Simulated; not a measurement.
## Telling polymorphs of WO3 apart by O-17

Computed with an electronic-structure code: DFT, PBE, plane waves and PAW, scalar-relativistic, 420 eV cutoff. Q(O-17) = -25.58 mb, I = 5/2. The cells come from the Materials Project (computed, not necessarily observed phases), with the atoms as given. Calculated pressures reach 4 GPa in size in them. Spin–orbit coupling is left out, which moves gradients at and beside heavy atoms (W) by some per cent and at some sites by far more.

Task: A calculated O-17 parameter set reads: |C_Q| = 1.69 MHz, η = 0.01 (share 67 %); |C_Q| = 3.11 MHz, η = 0.06 (share 33 %). Which structure does it belong to?
A. Pnma, 16 atoms in the cell run; O sites: (1) 2 W at 1.91 Å, angle 158°. (2) 2 W at 1.90 Å, angle 157°.
B. P6_3/mcm, 24 atoms in the cell run; O sites: (1) 2 W at 1.80–2.08 Å, angle 151°. (2) 2 W at 1.90 Å, angle 180°.

Result: B. WO3 in P6_3/mcm gives |C_Q| = 1.69 MHz, η = 0.01 (share 67 %); |C_Q| = 3.11 MHz, η = 0.06 (share 33 %); there O has 2 W at 1.80–2.08 Å, angle 151° or 2 W at 1.90 Å, angle 180°. WO3 in Pnma gives |C_Q| = 1.72 MHz, η = 0.02 (share 33 %); |C_Q| = 1.74 MHz, η = 0.06 (share 67 %); there O has 2 W at 1.90 Å, angle 157° or 2 W at 1.91 Å, angle 158°.

Run times: of two timed runs behind this (inputs of 16 to 24 atoms), the shorter needed 26 s of wall time and the longer 29 s, on one thread of Arm Neoverse V1 or Intel Xeon Platinum 8259CL (Skylake/Cascade Lake). The hosts were shared, so the times are rough. The program was a development build.
